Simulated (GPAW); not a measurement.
A run of GPAW 26.7.0 is set up as follows.

The input run.py:

```python
import json
import numpy as np
from ase import Atoms
from ase.constraints import FixSymmetry
from ase.filters import FrechetCellFilter
from ase.io import read, write
from ase.optimize import BFGS
from phonopy import Phonopy
from phonopy.structure.atoms import PhonopyAtoms
from gpaw import GPAW, PW

atoms = read('POSCAR')

calc = GPAW(mode=PW(600),
            xc='PBE',
            kpts={'size': (8, 8, 4), 'gamma': True},
            occupations={'name': 'fermi-dirac', 'width': 0.05},
            nbands=28,
            convergence={'density': 1e-06, 'eigenstates': 1e-09},
            maxiter=150,
            txt='gpaw.txt')
atoms.calc = calc
atoms.set_constraint(FixSymmetry(atoms))
BFGS(FrechetCellFilter(atoms), trajectory='relax.traj', logfile='-').run(fmax=0.005, steps=40)
atoms.set_constraint()
energy = atoms.get_potential_energy()
forces = atoms.get_forces()
stress = atoms.get_stress()
calc.write('gs.gpw')
write('result.traj', atoms)
print('Cell:', atoms.cell.cellpar().round(4))
print(atoms.get_scaled_positions().round(5))

def force_constants(scale):
    unit = PhonopyAtoms(symbols=atoms.get_chemical_symbols(), cell=atoms.cell[:] * scale**(1 / 3),
                        scaled_positions=atoms.get_scaled_positions())
    ph = Phonopy(unit, supercell_matrix=np.diag([1, 1, 1]), primitive_matrix=np.eye(3), symprec=1e-4)
    ph.generate_displacements(distance=0.01)
    forces = []
    for i, sc in enumerate(ph.supercells_with_displacements):
        a = Atoms(sc.symbols, cell=sc.cell, scaled_positions=sc.scaled_positions, pbc=True)
        c = GPAW(mode=PW(510),
                 xc='PBE',
                 kpts={'size': (8, 8, 4), 'gamma': True},
                 occupations={'name': 'fermi-dirac', 'width': 0.05},
                 nbands=28,
                 convergence={'density': 1e-06, 'eigenstates': 1e-09},
                 maxiter=150,
                 txt=f'disp-{scale:.3f}-{i:02d}.txt')
        a.calc = c
        f = a.get_forces()
        forces.append(f - f.mean(axis=0))
        print(f'displacement {i}: drift', f.mean(axis=0).round(5), flush=True)
    ph.forces = forces
    ph.produce_force_constants()
    ph.symmetrize_force_constants()
    return ph

qpoints = [[0.0, 0.0, 0.0]]
results = {}
for scale in [1.0]:
    ph = force_constants(scale)
    ph.run_qpoints(qpoints)
    nu = ph.qpoints.frequencies * 33.35641  # THz to cm^-1
    results[f'{scale:.3f}'] = nu.tolist()
    for qp, f in zip(qpoints, nu):
        print(scale, np.round(qp, 4), f.round(2))
json.dump(results, open('phonons.json', 'w'))
```

The input POSCAR:

```
MoPt
1.0
    2.8214747274      0.0000000000      0.0000000000
   -1.4107373637      2.4434687900      0.0000000000
    0.0000000000      0.0000000000      4.5270880000
Pt Mo
1 1
Direct
    0.3333333333      0.6666666667      0.5000000000
    0.6666666667      0.3333333333      0.0000000000
```

Potentials or basis: GPAW PAW data sets (gpaw-data 1.2.1), pw.

Command:

```sh
$ OMP_NUM_THREADS=1 python run.py
```

Q: What does it give for the highest phonon frequency at Γ?

A: 195 cm⁻¹.

Q: Estimate the space group after relaxing (to 0.05 Å).

A: P-6m2 (No. 187).

Q: Estimate the band gap on the k mesh.

A: None (metal or under the smearing width).

Phonon frequencies in cm⁻¹ (negative: imaginary):
```tsv
q point	frequencies
(0.000, 0.000, 0.000)	0 0 0 132 132 195
```

 The run has no spin-orbit coupling, so splittings on Pt are missing.

The PBE phonon run behind this took 3.7 min on one thread of Arm Neoverse V1. The host was shared, so the time is rough.
